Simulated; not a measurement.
**Li3AlH6: field gradients against cell size**

Reference cell: an entry of the Crystallography Open Database (COD) whose atoms were relaxed with PBE, the cell held.

Space group R-3:H (No. 148); a = 8.0712, c = 9.5130 Å, γ = 120.00°.

```
site  Wyckoff  site symmetry       x       y       z
  Li      18f              1  0.9565  0.2247  0.2923
 Al7       3b            -3.  0.0000  0.0000  0.5000
 Al8       3a            -3.  0.0000  0.0000  0.0000
  H9      18f              1  0.4997  0.1379  0.4330
 H15      18f              1  0.1600  0.1830  0.3883
```

One atom of each set is listed; the run and its k-mesh use a cell of 20 atoms with edges of 5.64, 5.64, 5.64 Å.

The numbers come from a DFT calculation (PBE, plane waves and PAW, scalar-relativistic, 420 eV cutoff, Γ-centred 5×5×5 k-points, Fermi–Dirac smearing 0.02 eV).

The cell is scaled uniformly, and the ions relax again at each size. Sites with gradients under 0.05 are left out.

```
V/V₀  Al7 V_zz (η)  Al8 V_zz (η)  H9 V_zz (η)  H15 V_zz (η)
0.97  -0.43 (0.00)   0.68 (0.00)  0.60 (0.11)   0.60 (0.24)
1.00             ?             ?            ?             ?
1.06  -0.37 (0.00)   0.57 (0.00)  0.57 (0.11)   0.56 (0.23)
```

Q: Fill in the row for V/V₀ = 1.00 (V_zz in 10²¹ V/m²).

A: Al7: -0.42 (0.00), Al8: 0.64 (0.00), H9: 0.59 (0.11), H15: 0.59 (0.24). Logarithmic slopes d ln|V_zz|/d ln V over the series: Al7 -1.7, Al8 -2.0, H9 -0.7, H15 -0.8. Point charges on a uniformly scaled lattice would give −1; atoms that shift within the cell as it changes, and charge that moves in the bonds, make the difference.

Cost: 3 timed runs behind this (inputs of 20 atoms) needed 16 to 20 s of wall time each, on one thread of Intel Xeon Platinum 8375C (Ice Lake). Launch command: `dft run input.yaml --threads 1 --pin off --max-ram 3072MiB --backend cpu --events-out ev --progress --plain --runs-dir out`. The hosts were shared, and the program was a development build.
